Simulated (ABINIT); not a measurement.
The system is LuN.

```
CELL_PARAMETERS angstrom
0.00000 2.38300 2.38300
2.38300 0.00000 2.38300
2.38300 2.38300 0.00000
ATOMIC_POSITIONS crystal
Lu 0.00000 0.00000 0.00000
N 0.50000 0.50000 0.50000
```

Base run:

* Program: ABINIT 10.8.3 (patched build)
* Functional: LDA
* Potentials or basis: JTH PAW PBE v2.0
* Cutoff: 844 eV
* k mesh: 10 × 10 × 10
* Occupations: fermi-dirac, width 0.05 eV
* Spin: no spin polarisation

Its results: band gap on the k mesh none (metal or under the smearing width); pressure -9.0 GPa.

Q: After a change of settings the same cell gave: band gap on the k mesh none (metal or under the smearing width); pressure -3.5 GPa. Which change was it?
A. functional from LDA to RPBE
B. functional from LDA to WC
C. functional from LDA to BLYP
D. functional from LDA to revPBE

A: B.

WC binds less tightly than LDA, so the same cell stands under more pressure.

Caveats: the PAW data sets were made with another functional, which shifts forces and pressure a little.

Runs at the PBE level aren't shown here.

Time and hardware: 8 timed runs behind this (inputs of 2 atoms) took 1.9 to 3.5 min of wall time each (median 2.5 min), on one thread of Intel Xeon Platinum 8488C (Sapphire Rapids). For example: LDA single point, 1.9 min; WC single point, 3.2 min. Each time covers all that its run computed. The hosts were shared with other jobs.
